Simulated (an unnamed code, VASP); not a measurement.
**SnS2 in VASP and in the unnamed code**

```
CELL_PARAMETERS angstrom
3.62617 0.00000 0.00000
-1.81308 3.14035 0.00000
0.00000 0.00000 12.17219
ATOMIC_POSITIONS crystal
Sn 0.66667 0.33333 0.12501
Sn 0.33333 0.66667 0.62501
S 0.00000 0.00000 0.50659
S 0.00000 0.00000 0.00659
S 0.33333 0.66667 0.24340
S 0.66667 0.33333 0.74340
```

Change from the starting cell: volume scaled by 0.96.

Alike in both runs: task single point; functional PBEsol; k mesh 8 × 8 × 3; occupations fermi-dirac, width 0.05 eV; no spin polarisation.

|  | VASP | unnamed code |
| --- | --- | --- |
| version | VASP 6.6.1 | unnamed code |
| potentials or method | VASP PAW PBE potentials, release 64 (Sn_d, S) | unnamed-code PAW |
| plane-wave cutoff (eV) | 520 | 420 |
| valence electrons in the cell | 52 | 52 |

```tsv
	VASP	unnamed code	unnamed code less VASP
gap on the k mesh at the Fermi level (eV)	1.41	1.40	-0.010
least direct gap on the mesh (eV)	1.62	1.62	-0.001
pressure (GPa)	2.7	2.7	+0.08
largest component of the traceless stress (GPa)	0.41	0.39	-0.022
rms of the force components (eV/Å)	0.222	0.222	+0.0001
```

Atom by atom the forces differ by 0.000 eV/Å (rms over components). The functional is the same, so the differences come from potentials, cutoffs and numerics.

Caveats: spin-orbit coupling is left out, which moves the levels of the heavy elements; this functional lacks dispersion, which binds the layers, so the pressure and a relaxed spacing across them are unreliable; the PAW data sets were made with another functional, which shifts forces and pressure a little (VASP); an odd mesh through Γ misses points on the zone boundary, where band edges often lie (VASP); odd divisions of the mesh miss points on the zone boundary, where band edges often lie, so the gap on the mesh can be too wide (unnamed code); the PAW data sets come from PBE, with cores solved anew for the run's functional, which leaves a small shift of forces and pressure (unnamed code).

How long it took:

|  | VASP | unnamed code |
| --- | --- | --- |
| wall time | not given | 6.6 s |
| run on | 2 cores (one MPI rank each) | 1 thread |
| processor | AMD EPYC 7R43 (Zen 3) | Intel Xeon at 2.3 GHz |
| launch command | `mpirun -np 2 vasp_std > vasp.out` | `dft run input.yaml --threads 1 --pin off --max-ram 3584MiB --backend cpu --events-out ev --progress --plain --runs-dir out` |

Each time is that of a single run on a shared host, so it is rough. A run may also have computed things that aren't shown. The unnamed code was a development build.
